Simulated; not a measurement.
Superlattices of relaxed bulk Ag (Fm-3m, 17.83 Å³/atom, gap on the mesh 0.00 eV) and Pd in the same structure; m/n counts planes of the exchanged element, first for Ag. Cell and atoms are relaxed, and the formation energy counts from both relaxed end members.

These are results of DFT PBE, scalar-relativistic, plane waves, PAW, not measurements.

Cutoff 420 eV, Gaussian smearing of 0.10 eV, energies at zero smearing, symmetry of each start kept, no spin polarisation.

```csv
start,atoms,k mesh,formation energy (meV/atom),volume (Å³/atom)
2/4 along [001],6,12×12×4,-19.7,16.07
1/1 along [001],2,12×12×10,-37.6,16.46
5/1 along [001],6,12×12×4,-22.9,17.36
2/1 along [001],3,12×12×12,-44.2,16.89
```

Zero in every row: gap on the mesh (eV).

Small energy differences in metals hang on the k mesh (about 10 mJ/m² or 1 to 2 meV/atom on the mesh of the relaxation).

Cost: 4 runs of about 3.8 core-minutes in all, on AMD EPYC 9R45 (Zen 5) (shared hosts).